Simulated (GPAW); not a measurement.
# Ga (P2_1/m) in GPAW: further runs

Aim: see how the results for Ga move with the level of theory and the settings. Levels: PBEsol+D3(BJ), PBEsol+D3(BJ)+ATM, PBEsol+D4, PBEsol. Tasks: relaxation of cell and atoms.

Everything below comes from runs of GPAW 26.7.0. Logs are shortened: lines on timing, memory, paths and dates and some standing lists are left out, and cuts for length are marked. The log counts tension as positive stress, the text compression.

### Step 1. The structure

Symmetry: P2_1/m, No. 11, monoclinic system. The conventional cell has a = 2.778 Å, b = 3.282 Å, c = 4.210 Å, α = 90.00°, β = 108.61°, γ = 90.00°. Ga (site symmetry m) has 8 Ga at 2.71 to 2.84 Å as nearest neighbours.

This isn't the form of Ga at room conditions, which is orthorhombic.

### Step 2. Relaxation of cell and atoms, PBEsol+D3(BJ)

run.py

```python
from ase import Atoms
from ase.calculators.mixing import SumCalculator
from ase.filters import FrechetCellFilter
from ase.io import write
from ase.optimize import BFGS
from dftd3.ase import DFTD3
from gpaw import GPAW, PW, setup_paths

setup_paths.insert(0, '.')

atoms = Atoms(['Ga', 'Ga'],
              cell=[[2.7784220849, 0.0, 0.0],
                    [0.0, 3.28160879, 0.0],
                    [-1.3434310986, 0.0, 3.9902731763]],
              scaled_positions=[[0.13459627, 0.75, 0.77016683],
                                [0.86540373, 0.25, 0.22983317]],
              pbc=True)

calc = GPAW(mode=PW(600),
            xc='PBEsol',
            kpts={'size': (9, 7, 6), 'gamma': True},
            occupations={'name': 'fermi-dirac', 'width': 0.05},
            nbands=10,
            convergence={'density': 1e-05, 'forces': 0.0001},
            maxiter=150,
            txt='gpaw.txt')
atoms.calc = SumCalculator([calc, DFTD3(method='pbesol', damping='d3bj')])
opt = BFGS(FrechetCellFilter(atoms), trajectory='relax.traj', logfile='-')
done = opt.run(fmax=0.02, steps=60)
calc.write('gs.gpw')
write('result.traj', atoms)
print('Converged:', done)
print('Cell:', atoms.cell.cellpar().round(4))
print('Volume:', round(atoms.get_volume(), 4))
print(atoms.get_scaled_positions().round(5))
```

Potentials or basis: PAW data sets generated in the run's folder for this functional, pw.

Launch:

```
> gpaw-setup -f PBEsol Ga
> OMP_NUM_THREADS=1 python run.py
```

gpaw.txt:

```text
__  _  _
 | _ |_)|_||  |
 |__||  | ||/\| - 26.7.0

Input parameters:
  mode=PW(ecut=600.0),
  convergence={'density': 1e-05, 'forces': 0.0001},
  kpts=MonkhorstPack(size=(9, 7, 6), gamma=True),
  maxiter=150,
  nbands=10,
  occupations=Occupations(name='fermi-dirac', width=0.05),
  xc=XC(name='PBEsol')

Diagonalizing LCAO Hamiltonian
Converting LCAO to pw mode

        Ga

              Ga

Atoms  # Å, Bohr magnetons
|   | symbol |         x |        y |        z |    initial magnetic moments |
|---|--------|-----------|----------|----------|-----------------------------|
| 0 |     Ga | -0.660701 | 2.461207 | 3.073176 | ( 0.0000,  0.0000,  0.0000) |
| 1 |     Ga |  2.095692 | 0.820402 | 0.917097 | ( 0.0000,  0.0000,  0.0000) |

Unit cell  # Å
| periodic |         x |        y |        z |  lengths |     angles |
|----------|-----------|----------|----------|----------|------------|
|      yes |  2.778422 | 0.000000 | 0.000000 | 2.778422 |  90.000000 |
|      yes |  0.000000 | 3.281609 | 0.000000 | 3.281609 | 108.607169 |
|      yes | -1.343431 | 0.000000 | 3.990273 | 4.210355 |  90.000000 |

Number of symmetries: 2
Symmetry operations  # r_c * U_cc + t_c -> r_c
|   | kind |            matrix            |
|---|------|------------------------------|
| 0 |  E   |  1, 0, 0,  0, 1, 0,  0, 0, 1 |
| 1 |  i   | -1, 0, 0,  0,-1, 0,  0, 0,-1 |
[... 109 lines left out ...]
SCF iterations
|iter     | |      energy | eigst |  dens |force |
|---------|-|-------------|-------|-------|------|
|iter:   1| |   -6.674106 | -0.90 |       |      |
|iter:   2| |   -6.673074 | -3.23 | -1.06 |      |
|iter:   3| |   -6.661058 | -3.54 | -1.08 |      |
|iter:   4| |   -6.660287 | -4.14 | -1.60 |      |
|iter:   5| |   -6.660289c| -5.64 | -2.69 |      |
|iter:   6| |   -6.660289c| -6.71 | -3.29 |      |
|iter:   7| |   -6.660289c| -7.73c| -4.11 |      |
|iter:   8| |   -6.660289c| -8.55c| -4.54 |      |
|iter:   9| |   -6.660289c| -9.72c| -5.83c|      |
|iter:  10| |   -6.660289c|-10.50c| -6.47c|-5.42c|

Converged in 10 steps
Energy contributions relative to reference atoms: (reference = -105688.870787)

Energy contributions:
  Kinetic:          20.510949
  Coulomb:         -16.382803
  Zero:              0.013725
  External:          0.000000
  Xc:              -10.798789
  Entropy:          -0.006743
  Spinorbit:         0.000000
  ----------------------------
  Free energy:      -6.663661
  Extrapolated:     -6.660289
[... 40 lines left out ...]
Atoms  # Å, Bohr magnetons
|   | symbol |         x |        y |        z |    initial magnetic moments |
|---|--------|-----------|----------|----------|-----------------------------|
| 0 |     Ga | -0.659441 | 2.455552 | 3.062747 | ( 0.0000,  0.0000,  0.0000) |
| 1 |     Ga |  2.093789 | 0.818517 | 0.915739 | ( 0.0000,  0.0000,  0.0000) |

Unit cell  # Å
| periodic |         x |        y |        z |  lengths |     angles |
|----------|-----------|----------|----------|----------|------------|
|      yes |  2.775568 | 0.000000 | 0.000578 | 2.775568 |  90.000000 |
|      yes |  0.000000 | 3.274069 | 0.000000 | 3.274069 | 108.620486 |
|      yes | -1.341221 | 0.000000 | 3.977908 | 4.197931 |  90.000000 |

Number of symmetries: 2
Symmetry operations  # r_c * U_cc + t_c -> r_c
|   | kind |            matrix            |
|---|------|------------------------------|
| 0 |  E   |  1, 0, 0,  0, 1, 0,  0, 0, 1 |
| 1 |  i   | -1, 0, 0,  0,-1, 0,  0, 0,-1 |
[... 175 lines left out ...]
Atoms  # Å, Bohr magnetons
|   | symbol |         x |        y |        z |    initial magnetic moments |
|---|--------|-----------|----------|----------|-----------------------------|
| 0 |     Ga | -0.650971 | 2.418399 | 2.993456 | ( 0.0000,  0.0000,  0.0000) |
| 1 |     Ga |  2.082166 | 0.806133 | 0.906212 | ( 0.0000,  0.0000,  0.0000) |

Unit cell  # Å
| periodic |         x |         y |        z |  lengths |     angles |
|----------|-----------|-----------|----------|----------|------------|
|      yes |  2.757610 | -0.000001 | 0.004842 | 2.757614 |  89.999963 |
|      yes | -0.000001 |  3.224531 | 0.000001 | 3.224531 | 108.706073 |
|      yes | -1.326413 |  0.000001 | 3.894826 | 4.114492 |  90.000029 |

Number of symmetries: 2
Symmetry operations  # r_c * U_cc + t_c -> r_c
|   | kind |            matrix            |
|---|------|------------------------------|
| 0 |  E   |  1, 0, 0,  0, 1, 0,  0, 0, 1 |
| 1 |  i   | -1, 0, 0,  0,-1, 0,  0, 0,-1 |
[... 176 lines left out ...]
Atoms  # Å, Bohr magnetons
|   | symbol |         x |        y |        z |    initial magnetic moments |
|---|--------|-----------|----------|----------|-----------------------------|
| 0 |     Ga | -0.652053 | 2.424536 | 3.004026 | ( 0.0000,  0.0000,  0.0000) |
| 1 |     Ga |  2.084046 | 0.808178 | 0.907335 | ( 0.0000,  0.0000,  0.0000) |

Unit cell  # Å
| periodic |         x |         y |        z |  lengths |     angles |
|----------|-----------|-----------|----------|----------|------------|
|      yes |  2.760313 | -0.000001 | 0.004422 | 2.760317 |  89.999981 |
|      yes | -0.000001 |  3.232714 | 0.000000 | 3.232714 | 108.685736 |
|      yes | -1.328320 |  0.000001 | 3.906938 | 4.126573 |  90.000026 |

Number of symmetries: 2
Symmetry operations  # r_c * U_cc + t_c -> r_c
|   | kind |            matrix            |
|---|------|------------------------------|
| 0 |  E   |  1, 0, 0,  0, 1, 0,  0, 0, 1 |
| 1 |  i   | -1, 0, 0,  0,-1, 0,  0, 0,-1 |
[... 175 lines left out ...]
Atoms  # Å, Bohr magnetons
|   | symbol |         x |        y |        z |    initial magnetic moments |
|---|--------|-----------|----------|----------|-----------------------------|
| 0 |     Ga | -0.651760 | 2.424470 | 3.003028 | ( 0.0000,  0.0000,  0.0000) |
| 1 |     Ga |  2.084054 | 0.808156 | 0.906911 | ( 0.0000,  0.0000,  0.0000) |

Unit cell  # Å
| periodic |         x |         y |         z |  lengths |     angles |
|----------|-----------|-----------|-----------|----------|------------|
|      yes |  2.760109 | -0.000001 |  0.004703 | 2.760113 |  89.999989 |
|      yes | -0.000001 |  3.232626 | -0.000000 | 3.232626 | 108.680839 |
|      yes | -1.327813 |  0.000000 |  3.905237 | 4.124799 |  90.000035 |

Number of symmetries: 2
Symmetry operations  # r_c * U_cc + t_c -> r_c
|   | kind |            matrix            |
|---|------|------------------------------|
| 0 |  E   |  1, 0, 0,  0, 1, 0,  0, 0, 1 |
| 1 |  i   | -1, 0, 0,  0,-1, 0,  0, 0,-1 |
[... 109 lines left out ...]
SCF iterations
|iter     | |      energy | eigst |  dens |force |
|---------|-|-------------|-------|-------|------|
|iter:   1| |   -6.649494 | -5.14 |       |      |
|iter:   2| |   -6.649493 | -7.91c| -3.18 |      |
|iter:   3| |   -6.649484c| -6.96 | -3.21 |      |
|iter:   4| |   -6.649484c| -8.30c| -3.91 |      |
|iter:   5| |   -6.649484c| -8.19c| -4.46 |      |
|iter:   6| |   -6.649484c| -9.07c| -5.29c|      |
|iter:   7| |   -6.649484c| -9.61c| -6.21c|-5.17c|
[... 55 lines left out ...]
Atoms  # Å, Bohr magnetons
|   | symbol |         x |        y |        z |    initial magnetic moments |
|---|--------|-----------|----------|----------|-----------------------------|
| 0 |     Ga | -0.649959 | 2.426180 | 2.998982 | ( 0.0000,  0.0000,  0.0000) |
| 1 |     Ga |  2.084805 | 0.808725 | 0.904351 | ( 0.0000,  0.0000,  0.0000) |

Unit cell  # Å
| periodic |         x |         y |         z |  lengths |     angles |
|----------|-----------|-----------|-----------|----------|------------|
|      yes |  2.759569 | -0.000003 |  0.006654 | 2.759577 |  90.000048 |
|      yes | -0.000003 |  3.234909 | -0.000002 | 3.234909 | 108.637877 |
|      yes | -1.324720 | -0.000002 |  3.896681 | 4.115703 |  90.000108 |

Number of symmetries: 2
Symmetry operations  # r_c * U_cc + t_c -> r_c
|   | kind |            matrix            |
|---|------|------------------------------|
| 0 |  E   |  1, 0, 0,  0, 1, 0,  0, 0, 1 |
| 1 |  i   | -1, 0, 0,  0,-1, 0,  0, 0,-1 |
[... 175 lines left out ...]
Atoms  # Å, Bohr magnetons
|   | symbol |         x |        y |        z |    initial magnetic moments |
|---|--------|-----------|----------|----------|-----------------------------|
| 0 |     Ga | -0.649554 | 2.427623 | 2.998736 | ( 0.0000,  0.0000,  0.0000) |
| 1 |     Ga |  2.085318 | 0.809206 | 0.903940 | ( 0.0000,  0.0000,  0.0000) |

Unit cell  # Å
| periodic |         x |         y |         z |  lengths |     angles |
|----------|-----------|-----------|-----------|----------|------------|
|      yes |  2.759795 | -0.000003 |  0.007206 | 2.759804 |  90.000062 |
|      yes | -0.000003 |  3.236833 | -0.000003 | 3.236833 | 108.622713 |
|      yes | -1.324028 | -0.000002 |  3.895473 | 4.114336 |  90.000112 |

Number of symmetries: 2
Symmetry operations  # r_c * U_cc + t_c -> r_c
|   | kind |            matrix            |
|---|------|------------------------------|
| 0 |  E   |  1, 0, 0,  0, 1, 0,  0, 0, 1 |
| 1 |  i   | -1, 0, 0,  0,-1, 0,  0, 0,-1 |
[... 174 lines left out ...]
Atoms  # Å, Bohr magnetons
|   | symbol |         x |        y |        z |    initial magnetic moments |
|---|--------|-----------|----------|----------|-----------------------------|
| 0 |     Ga | -0.649177 | 2.429618 | 2.998397 | ( 0.0000,  0.0000,  0.0000) |
| 1 |     Ga |  2.085968 | 0.809871 | 0.903874 | ( 0.0000,  0.0000,  0.0000) |

Unit cell  # Å
| periodic |         x |         y |         z |  lengths |     angles |
|----------|-----------|-----------|-----------|----------|------------|
|      yes |  2.760171 | -0.000002 |  0.007779 | 2.760182 |  90.000071 |
|      yes | -0.000003 |  3.239494 | -0.000003 | 3.239494 | 108.606655 |
|      yes | -1.323378 | -0.000003 |  3.894496 | 4.113201 |  90.000098 |

Number of symmetries: 2
Symmetry operations  # r_c * U_cc + t_c -> r_c
|   | kind |            matrix            |
|---|------|------------------------------|
| 0 |  E   |  1, 0, 0,  0, 1, 0,  0, 0, 1 |
| 1 |  i   | -1, 0, 0,  0,-1, 0,  0, 0,-1 |
[... 109 lines left out ...]
SCF iterations
|iter     | |      energy | eigst |  dens |force |
|---------|-|-------------|-------|-------|------|
|iter:   1| |   -6.649667 | -4.54 |       |      |
|iter:   2| |   -6.649665 | -7.52c| -2.92 |      |
|iter:   3| |   -6.649648c| -6.59 | -2.95 |      |
|iter:   4| |   -6.649648c| -7.71c| -3.64 |      |
|iter:   5| |   -6.649648c| -7.96c| -4.31 |      |
|iter:   6| |   -6.649648c| -8.65c| -4.95 |      |
|iter:   7| |   -6.649648c| -9.15c| -5.88c|      |
|iter:   8| |   -6.649648c| -9.85c| -6.24c|-5.39c|
[... 43 lines left out ...]
Forces  # eV/Ang
|        x |        y |        z |
|----------|----------|----------|
| -0.00093 |  0.00000 | -0.01661 |  # Ga   0
|  0.00093 | -0.00000 |  0.01661 |  # Ga   1

# Writing to gs.gpw (mode='')
```

It took 2.6 min on 1 thread of Arm Neoverse V2, shared host; peak memory 0.35 GiB.

Results:

```
Free energy                            : -7.2995 eV
Relaxed volume                         : 17.43 Å³/atom
Relaxed cell                           : a = 2.760 Å, b = 3.239 Å, c = 4.113 Å, α = 90.00°, β = 108.61°, γ = 90.00°
Space group after relaxing (to 0.05 Å) : P2_1/m (No. 11)
Energy gained by relaxing              : 8.6 meV/atom
Ionic steps                            : 8
Pressure after relaxing                : 0.0 GPa
Largest force after relaxing           : 0.015 eV/Å
Band gap on the k mesh                 : none (metal or under the smearing width)
Dispersion energy per atom             : -0.324 eV
```

Forces on the atoms (eV/Å):
```
Ga  -0.001  0.000 -0.015
Ga   0.001  0.000  0.015
```

Stress tensor (GPa, compression positive):
```
-0.01  0.00  0.01
 0.00  0.11  0.00
 0.01  0.00 -0.07
```

The path:
```
step  energy change (eV)  largest force (eV/Å)  pressure (GPa)  volume (Å³)
   1              0.0000                0.0692           -2.61        36.38
   2             -0.0043                0.0553           -2.28        36.15
   3             -0.0165                0.0453            0.43        34.65
   4             -0.0168                0.0240           -0.05        34.88
   5             -0.0168                0.0212           -0.01        34.86
   6             -0.0171                0.0052            0.10        34.81
   7             -0.0171                0.0118            0.07        34.83
   8             -0.0172                0.0153            0.01        34.86
```

Final structure:
```
Ga
1.0
     2.76017    0.00000    0.00778
     0.00000    3.23949    0.00000
    -1.32338    0.00000    3.89450
Ga
2
Direct
  0.13381 0.75000 0.76964
  0.86619 0.25000 0.23036
```

Levels at points of the mesh, in eV from the Fermi level:
| k point | band 1 | band 2 | band 3 | band 4 | band 5 | band 6 |
| --- | --- | --- | --- | --- | --- | --- |
| (0.00, 0.00, 0.00) | -11.83 | -2.17 | -1.20 | 1.73 | 5.57 | 9.19 |
| (0.00, 0.00, 0.50) | -9.72 | -8.83 | 4.11 | 5.14 | 6.40 | 6.68 |

Caveat: the real-space grid changes only in steps as the cell moves; pairwise dispersion overbinds metals, which lowers pressure and volume.

### Step 3. Relaxation of cell and atoms, PBEsol+D3(BJ)+ATM

run.py, as its differences from that of step 2:

```diff
@@ -26,3 +26,3 @@
             txt='gpaw.txt')
-atoms.calc = SumCalculator([calc, DFTD3(method='pbesol', damping='d3bj')])
+atoms.calc = SumCalculator([calc, DFTD3(damping='d3bj', params_tweaks=dict(method='pbesol', atm=True))])
 opt = BFGS(FrechetCellFilter(atoms), trajectory='relax.traj', logfile='-')
```

Potentials or basis: PAW data sets generated in the run's folder for this functional, pw.

Launch:

```
> gpaw-setup -f PBEsol Ga
> OMP_NUM_THREADS=1 python run.py
```

Run time: 2.3 min. Hardware: 1 thread of Arm Neoverse V2, shared host; peak memory 0.35 GiB.

It converged, with:

* Free energy: -7.2633 eV
* Relaxed volume: 17.50 Å³/atom
* Relaxed cell: a = 2.765 Å, b = 3.242 Å, c = 4.121 Å, α = 90.00°, β = 108.61°, γ = 90.00°
* Space group after relaxing (to 0.05 Å): P2_1/m (No. 11)
* Energy gained by relaxing: 7.2 meV/atom
* Ionic steps: 7
* Pressure after relaxing: 0.0 GPa
* Largest force after relaxing: 0.012 eV/Å
* Band gap on the k mesh: none (metal or under the smearing width)
* Dispersion energy per atom: -0.304 eV

Forces in eV/Å, atoms in the order of the input:
```
Ga  -0.002  0.000 -0.012
Ga   0.002  0.000  0.012
```

Stress tensor (GPa, compression positive):
```
 0.02  0.00  0.03
 0.00  0.16  0.00
 0.03  0.00 -0.05
```

Step by step:
| step | energy change (eV) | largest force (eV/Å) | pressure (GPa) | volume (Å³) |
| --- | --- | --- | --- | --- |
| 1 | 0.0000 | 0.0691 | -2.32 | 36.38 |
| 2 | -0.0036 | 0.0551 | -2.02 | 36.18 |
| 3 | -0.0138 | 0.0457 | 0.37 | 34.84 |
| 4 | -0.0140 | 0.0250 | -0.04 | 35.04 |
| 5 | -0.0140 | 0.0218 | -0.01 | 35.03 |
| 6 | -0.0143 | 0.0106 | 0.07 | 34.99 |
| 7 | -0.0143 | 0.0123 | 0.04 | 35.01 |

Final structure:
```
CELL_PARAMETERS angstrom
2.76506 0.00000 0.00757
0.00000 3.24180 0.00000
-1.32605 0.00000 3.90162
ATOMIC_POSITIONS crystal
Ga 0.13384 0.75000 0.76961
Ga 0.86616 0.25000 0.23039
```

Levels at points of the mesh, in eV from the Fermi level:
```csv
k point,band 1,band 2,band 3,band 4,band 5,band 6
"(0.00, 0.00, 0.00)",-11.79,-2.16,-1.22,1.75,5.58,9.14
"(0.00, 0.00, 0.50)",-9.69,-8.80,4.12,5.14,6.39,6.67
```

Caveat: the real-space grid changes only in steps as the cell moves; pairwise dispersion overbinds metals, which lowers pressure and volume.

### Step 4. Relaxation of cell and atoms, PBEsol+D4

run.py, as its differences from that of step 3:

```diff
@@ -5,3 +5,3 @@
 from ase.optimize import BFGS
-from dftd3.ase import DFTD3
+from dftd4.ase import DFTD4
 from gpaw import GPAW, PW, setup_paths
@@ -26,3 +26,3 @@
             txt='gpaw.txt')
-atoms.calc = SumCalculator([calc, DFTD3(damping='d3bj', params_tweaks=dict(method='pbesol', atm=True))])
+atoms.calc = SumCalculator([calc, DFTD4(method='pbesol')])
 opt = BFGS(FrechetCellFilter(atoms), trajectory='relax.traj', logfile='-')
```

Launch:

```
> gpaw-setup -f PBEsol Ga
> OMP_NUM_THREADS=1 python run.py
```

Run time: 2 min. Hardware: 1 thread of Arm Neoverse V2, shared host; peak memory 0.35 GiB.

The run converged. Its results:

| Property | Result |
| --- | --- |
| Free energy | -7.2522 eV |
| Relaxed volume | 17.53 Å³/atom |
| Relaxed cell | a = 2.767 Å, b = 3.243 Å, c = 4.123 Å, α = 90.00°, β = 108.62°, γ = 90.00° |
| Space group after relaxing (to 0.05 Å) | P2_1/m (No. 11) |
| Energy gained by relaxing | 6.7 meV/atom |
| Ionic steps | 6 |
| Pressure after relaxing | 0.1 GPa |
| Largest force after relaxing | 0.012 eV/Å |
| Band gap on the k mesh | none (metal or under the smearing width) |
| Dispersion energy per atom | -0.298 eV |

Forces in eV/Å, atoms in the order of the input:
```
Ga  -0.002  0.000 -0.012
Ga   0.002  0.000  0.012
```

Stress tensor (GPa, compression positive):
```
 0.03  0.00  0.04
 0.00  0.18  0.00
 0.04  0.00 -0.03
```

Step by step:
```tsv
step	energy change (eV)	largest force (eV/Å)	pressure (GPa)	volume (Å³)
1	0.0000	0.0695	-2.22	36.38
2	-0.0033	0.0554	-1.93	36.19
3	-0.0129	0.0458	0.35	34.91
4	-0.0131	0.0254	-0.03	35.09
5	-0.0131	0.0220	-0.01	35.08
6	-0.0134	0.0120	0.06	35.05
```

Final structure:
```cif
data_structure
_symmetry_space_group_name_H-M 'P 1'
_symmetry_Int_Tables_number 1
_cell_length_a 2.7666
_cell_length_b 3.2427
_cell_length_c 4.1233
_cell_angle_alpha 90.000
_cell_angle_beta 108.617
_cell_angle_gamma 90.000
_cell_volume 35.05
loop_
_atom_site_label
_atom_site_type_symbol
_atom_site_fract_x
_atom_site_fract_y
_atom_site_fract_z
_atom_site_occupancy
Ga1 Ga 0.13385 0.75000 0.76960 1
Ga2 Ga 0.86615 0.25000 0.23040 1
```

Levels at points of the mesh, in eV from the Fermi level:
```
           k point  band 1  band 2  band 3  band 4  band 5  band 6
(0.00, 0.00, 0.00)  -11.78   -2.16   -1.23    1.75    5.58    9.13
(0.00, 0.00, 0.50)   -9.68   -8.80    4.12    5.14    6.39    6.66
```

Caveat: the real-space grid changes only in steps as the cell moves; pairwise dispersion overbinds metals, which lowers pressure and volume.

(Part 1 of 2 ends here.)
